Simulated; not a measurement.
**Choice of functional: LiCl**

```yaml
crystal:
  lattice:
    - [0.00000, 2.56476, 2.56476]
    - [2.56476, 0.00000, 2.56476]
    - [2.56476, 2.56476, 0.00000]
  atoms:
    - { symbol: Li, position: [0.00000, 0.00000, 0.00000] }
    - { symbol: Cl, position: [0.50000, 0.50000, 0.50000] }
```

Atoms are numbered in the order listed.

Conventional cell: a = 5.130 Å, b = 5.130 Å, c = 5.130 Å, α = 90.00°, β = 90.00°, γ = 90.00°. Li (atom 1) has 6 Cl at 2.56 Å as nearest neighbours. Around Cl (atom 2) lie 6 Li at 2.56 Å.

The cell is COD entry 1011314, as deposited and not checked against the literature; nothing was relaxed. It is an old determination, and later ones may differ.

One fixed cell is solved with several functionals by LAPW (all electrons), scalar-relativistically. A positive pressure means that the functional wants a larger cell.

Numerical set-up: a Γ-centred 9×9×9 k mesh, Fermi–Dirac smearing of 0.03 eV, basis error target 0.25 meV/atom, no spin polarisation.

```
setting  P (GPa)  gap over the k mesh and a high-symmetry path (eV)  lowest level at Γ above −25 eV, from the valence-band top or, without a gap, the Fermi level (eV)
    PBE     0.40                                               6.32                                                                                             -13.40
    LDA        ?                                               5.98                                                                                             -13.35
 PBEsol    -1.26                                               6.12                                                                                             -13.39
 r²SCAN        ?                                               7.23                                                                                             -13.99
```

**Question.** Fill in "P (GPa)" for the row "r²SCAN".

**Answer.** -0.35.

**Question.** Fill in "P (GPa)" for the row "LDA".

**Answer.** -3.22.

Timing: 4 timed runs behind this (inputs of 2 atoms) took 2.3 to 3.5 s of wall time each, on one thread of Intel Xeon 6975P-C (Granite Rapids), where recorded. Some hosts were shared with other jobs. The program was a development build.
